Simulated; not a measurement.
Input and command of a calculation (plane waves; scalar-relativistic PAW potentials unless the input names others):

```yaml
crystal:
  lattice:
    - [2.9963160491, 0.0, 0.0]
    - [-1.4981580246, 2.5948858163, 0.0]
    - [0.0, 0.0, 7.4489467441]
  atoms:
    - { symbol: Xx, position: [0.0, 0.0, 0.2752945179] }
    - { symbol: Al, position: [0.0, 0.0, 0.7247054821] }
    - { symbol: O, position: [0.3576193704, 0.7152387407, 0.1895113559] }
    - { symbol: O, position: [0.6666666667, 0.3333333333, 0.8046630842] }
    - { symbol: O, position: [0.0, 0.0, 0.5] }
basis:
  ecutwfc: 420
kpoints:
  mp_grid: { grid: [12, 12, 4] }
hamiltonian:
  xc: pbe
  dispersion: d3bj
scf:
  occupations: { method: gaussian, width: 0.05 }
  max_iter: 80
output:
  forces: true
  eigenvalues: true
  stress: true
```

```bash
dft run input.yaml --threads 1 --pin off --max-ram 2560MiB --backend cpu --events-out ev --progress --plain --runs-dir out
```

Q: What is wrong with this input?

A: The program refuses it, because of an unknown element (crystal.atoms[0].symbol: "Al" → "Xx"). With the sound run's settings it is accepted.

Abridged log:
```
Error: YAML parse error: error: line 7 column 17: `Xx` is not an element symbol (H … Og, case-exact)
 --> <input>:7:17
  |
5 |     - [0.0, 0.0, 7.4489467441]
6 |   atoms:
7 |     - { symbol: Xx, position: [0.0, 0.0, 0.2752945179] }
  |                 ^ `Xx` is not an element symbol (H … Og, case-exact)
8 |     - { symbol: Al, position: [0.0, 0.0, 0.7247054821] }
9 |     - { symbol: O, position: [0.3576193704, 0.7152387407, 0.1895113559] }
  |
```